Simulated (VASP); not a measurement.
Write the native input for VASP 6.6.1 that does the following.

| Quantity | Value |
| --- | --- |
| Task | band structure |
| Functional | PBEsol |
| Potentials or basis | VASP PAW PBE potentials, release 64 (La, N) |
| Cutoff | 520 eV |
| k mesh | 6 × 6 × 8 |
| Occupations | gaussian, width 0.02 eV |
| Spin | no spin polarisation |
| Ladder | free |
| Further INCAR settings | ALGO = Normal; EDIFF = 1e-06 |

The structure of LaN lies in POSCAR:

```
LaN
1.0
    4.4584850000      0.0000000000      0.0000000000
    0.0000000000      4.4584850000      0.0000000000
    0.0000000000      0.0000000000      3.7561090000
La N
2 2
Direct
    0.0000000000      0.5000000000      0.7385100000
    0.5000000000      0.0000000000      0.2614900000
    0.0000000000      0.0000000000      0.0000000000
    0.5000000000      0.5000000000      0.0000000000
```

The cell comes from a database or a generator and needn't be the stable form of this composition.

The input as run:

INCAR

```
SYSTEM = LaN
PREC     = Accurate       ! precision mode
ENCUT    = 520            ! plane-wave cutoff, eV
EDIFF    = 1E-6           ! SCF threshold, eV
ISMEAR   = 0              ! smearing method
SIGMA    = 0.02           ! smearing width, eV
LREAL    = .False.        ! projectors in reciprocal space
LASPH    = .True.         ! aspherical terms in the spheres
NELM     = 80             ! most SCF steps
ALGO     = Normal         ! electronic algorithm
ISIF     = 2              ! what is computed and relaxed
LWAVE    = .False.        ! write WAVECAR
LCHARG   = .False.        ! write CHGCAR
LMAXMIX  = 6              ! l up to which the mixer works
GGA      = PS             ! functional
```

KPOINTS

```
Automatic mesh
0
Gamma
  6 6 8
  0 0 0
```

KPOINTS_OPT

```
path GXMGZRAZ,XR,MA
10
line-mode
reciprocal
 0.0000000000  0.0000000000  0.0000000000  G
 0.0000000000  0.5000000000  0.0000000000  X

 0.0000000000  0.5000000000  0.0000000000  X
 0.5000000000  0.5000000000  0.0000000000  M

 0.5000000000  0.5000000000  0.0000000000  M
 0.0000000000  0.0000000000  0.0000000000  G

 0.0000000000  0.0000000000  0.0000000000  G
 0.0000000000  0.0000000000  0.5000000000  Z

 0.0000000000  0.0000000000  0.5000000000  Z
 0.0000000000  0.5000000000  0.5000000000  R

 0.0000000000  0.5000000000  0.5000000000  R
 0.5000000000  0.5000000000  0.5000000000  A

 0.5000000000  0.5000000000  0.5000000000  A
 0.0000000000  0.0000000000  0.5000000000  Z

 0.0000000000  0.5000000000  0.0000000000  X
 0.0000000000  0.5000000000  0.5000000000  R

 0.5000000000  0.5000000000  0.0000000000  M
 0.5000000000  0.5000000000  0.5000000000  A
```

Potentials or basis: VASP PAW PBE potentials, release 64 (La, N).

Command:

```console
$ cat potpaw_PBE.64/La/POTCAR potpaw_PBE.64/N/POTCAR > POTCAR
$ mpirun -np 1 vasp_std > vasp.out
```

Results of the run:

```
Pressure                : -4.3 GPa
Largest force           : 0.156 eV/Å
Band gap on the k mesh  : 1.61 eV, indirect (least direct gap 1.88 eV)
Band gap along the path : 1.59 eV, indirect (least direct gap 1.88 eV)
```

Caveat: the PAW data sets were made with another functional, which shifts forces and pressure a little; spin-orbit coupling is left out, which moves the levels of the heavy elements.

It took 2.2 min on 1 thread of AMD EPYC 9R45 96-Core Processor (Zen 5) (shared host), peak memory 0.23 GiB.
